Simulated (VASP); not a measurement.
Runs of VASP 6.6.1 on HRh. It takes space group Fm-3m (No. 225, cubic). The conventional cell has a = 4.025 Å, b = 4.025 Å, c = 4.025 Å, α = 90.00°, β = 90.00°, γ = 90.00°. Around Rh (site symmetry m-3m) lie 6 H at 2.01 Å. H (site symmetry m-3m) has 6 Rh at 2.01 Å as nearest neighbours. The cell comes from a database or a generator and needn't be the stable form of this composition.

```csv
task,level,potentials or basis,spin,U,cell,k mesh,cutoff (eV),smearing,optimiser,other keys,gap on the mesh (eV),pressure (GPa)
optical spectrum,r2SCAN+D3(BJ)+U,"VASP PAW PBE potentials, release 54 (Rh_pv, H)",off,Rh d U = 8 eV,volume scaled by 0.8,11 × 11 × 11,520,gaussian 0.05 eV,-,NBANDS = 12,none,(a)
relaxation of cell and atoms,RPBE+D3,"VASP PAW PBE potentials, release 64 (Rh_pv, H_h)","SOC, no magnetisation",-,relaxed,8 × 8 × 8,980,gaussian 0.05 eV,BFGS,-,-,0.2
single point,LDA,"VASP PAW LDA potentials, release 64 (Rh, H)",off,-,as given,11 × 11 × 11,500,gaussian 0.1 eV,-,-,none,-11.2
band structure,r2SCAN+D3(BJ),"VASP PAW PBE potentials, release 64 (Rh_pv, H_s)",off,-,cell strained at random at fixed volume,11 × 11 × 11,400,gaussian 0.1 eV,-,-,-,-6.2
```

Q: Fill in the values left out.

A: (a) 45.1.

Caveats: the PAW data sets were made with another functional, which shifts forces and pressure a little (some runs); pairwise dispersion overbinds metals, which lowers pressure and volume (some runs); spectra need much finer meshes, so this one isn't converged (some runs); independent-particle spectra lack excitons (some runs); the intraband (Drude) part of a metal's response may be missing (some runs); U without spin polarisation on a metal has little footing (some runs); the U is typed as a test and isn't derived for this compound (some runs).

A k mesh can miss the band edges, and rows without SOC leave out spin-orbit coupling on Rh.

A gap of «none» marks a metal or a gap under the smearing width.

The runs don't all hold the same shells in valence.

Run times: 4 timed runs behind this (inputs of 2 atoms) took 4.6 s to 9.8 min of wall time each, on one MPI rank of Intel Xeon 6975P-C (Granite Rapids). Of these: LDA single point, 4.6 s; r2SCAN+D3(BJ) band structure, 4 min; RPBE+D3 cell relaxation with spin-orbit coupling, 9.8 min. This isn't a like-for-like benchmark. The hosts were shared with other jobs.
